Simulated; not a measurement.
## Stress against strain in MoS$_{2}$

```
CELL_PARAMETERS angstrom
3.16100 0.00000 0.00000
-1.58050 2.73751 0.00000
0.00000 0.00000 12.29500
ATOMIC_POSITIONS crystal
Mo 0.33333 0.66667 0.25000
Mo 0.66667 0.33333 0.75000
S 0.33333 0.66667 0.62750
S 0.66667 0.33333 0.12750
S 0.33333 0.66667 0.87250
S 0.66667 0.33333 0.37250
```

Atom numbers follow the list: Mo1, Mo2, S3, S4, S5, S6.

The cell comes from COD entry 9007660, which wasn't checked; take it as a given geometry.

All numbers below come from DFT, PBE, all-electron LAPW, scalar-relativistic.

Settings: a Γ-centred 10×10×3 k mesh, Fermi–Dirac smearing of 0.03 eV, basis error target 1 meV/atom, no spin polarisation.

The strain is applied along the Cartesian axes of the cell as listed (the other components stay zero). Fractional coordinates are held (clamped ions).

σ is the change of stress from the unstrained cell, whose pressure is 8.91 GPa (positive in compression); in σ tension is positive, so slopes are stress–strain coefficients at that pressure.

Only quantities that a quadratic follows smoothly over the whole series are listed; rougher ones are left out.

```tsv
εxx = εyy	σzz (GPa)	σxx (GPa)
-0.0300	-8.89	-13.18
-0.0200	-5.63	-8.39
0.0000	0.00	0.00
0.0100	2.42	3.65
0.0200	4.59	6.98
0.0300	6.56	10.01
```

Fit the series and read off the stiffness at zero strain.

Least-squares fits y = p0 + p1 x + p2 x² to the rows give σzz (GPa): p1 = 257, p2 = -1300; σxx (GPa): p1 = 386, p2 = -1700. So C13 + C23 = 257 GPa and C11 + C12 = 386 GPa, for these axes.

One run, at εxx = εyy = -0.0100, is withheld. Predict its row.

The fits give -2.71, -4.04; the run gave -2.67, -4.00.

Timing: 7 timed runs behind this (inputs of 6 atoms) needed 20 to 43 s of wall time each (median 32 s), on 2 threads of Arm Neoverse V2 or Intel Xeon 6975P-C (Granite Rapids). Launch command: `dft run input.yaml --threads 2 --pin off --max-ram 6144MiB --backend cpu --events-out ev --progress --plain --runs-dir out`. The hosts were shared, so the times are rough. The program was a development build.
